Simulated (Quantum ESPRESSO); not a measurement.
Pt: equation of state with LDA

Pt:

```
Pt
1.0
    -1.58422    1.58422    1.58422
     1.58422   -1.58422    1.58422
     1.58422    1.58422   -1.58422
Pt
1
Cartesian
  0.0000 0.0000 0.0000
```

This isn't the form of Pt at room conditions, which is fcc.

```
Program             : Quantum ESPRESSO 7.5
Task                : equation of state
Functional          : LDA
Potentials or basis : GBRV 1.5 LDA
Cutoff              : 612 eV
Density cutoff      : 4898 eV
k mesh              : 12 × 12 × 12
Occupations         : fermi-dirac, width 0.05 eV
Spin                : no spin polarisation
```

```yaml
Equilibrium_volume: "14.89 Å³/atom (rough: see the caveat)"
Bulk_modulus: 298 GPa (rough)
```

Energy against volume, from the lowest point:
```csv
volume (Å³/atom),energy (meV/atom)
14.950,0.00
15.268,8.17
15.586,27.19
15.904,55.59
16.222,92.21
16.540,136.03
16.858,186.05
```

All runs of the series together: 30 s on 2 threads of Arm Neoverse V2, on a shared host.

Caveat: the minimum lies near or beyond the end of the volumes run. Spin-orbit coupling is left out, which matters for the levels of Pt.
